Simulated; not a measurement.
Runs of the program on SrCl2. It takes space group Fm-3m (No. 225, cubic). The conventional cell has a = 6.977 Å, b = 6.977 Å, c = 6.977 Å, α = 90.00°, β = 90.00°, γ = 90.00°. Sr (site symmetry m-3m) is surrounded by 8 Cl at 3.02 Å. Cl (site symmetry -43m) has 4 Sr at 3.02 Å as nearest neighbours.

| task | level | cell | cutoff (eV) | basis error allowed | gap on the mesh (eV) | pressure (GPa) | V0 of scaled cells (Å³/atom) | B0 (GPa) |
| --- | --- | --- | --- | --- | --- | --- | --- | --- |
| single point | PBEsol | atoms moved at random, drawn with an rms of 0.05 Å | 164 | 0.001 eV/atom | 5.17 | -1.0 | - | - |
| equation of state | PBEsol | as given | - | 0.001 eV/atom | - | - | 27.47 | (a) |
| single point | PBEsol | as given | 156 | 0.001 eV/atom | 5.18 | (b) | - | - |
| equation of state | r2SCAN | as given | - | 0.002 eV/atom | - | - | 28.51 | 37 |

Alike in all rows: potentials or basis all-electron LAPW, scalar-relativistic; no spin polarisation; k mesh 7 × 7 × 7; smearing fermi-dirac 0.05 eV.

Problem. Estimate the missing entries.

Solution. (a) 38; (b) -1.1.

Caveats: an odd mesh through Γ misses points on the zone boundary, where band edges often lie (some runs).

A k mesh can miss the band edges, and the runs leave out spin-orbit coupling on Sr.

Wall times with 3 atoms in the input: r2SCAN equation of state, 29 s on 2 threads of Intel Xeon Platinum 8259CL (Skylake/Cascade Lake); PBEsol single point (2 runs), 4.1 to 57 s each on 2 threads of Arm Neoverse V2; PBEsol equation of state, 34 s on 2 threads of Arm Neoverse V2. The times give a sense of scale, and aren't a controlled comparison. The hosts were shared, and the program was a development build.
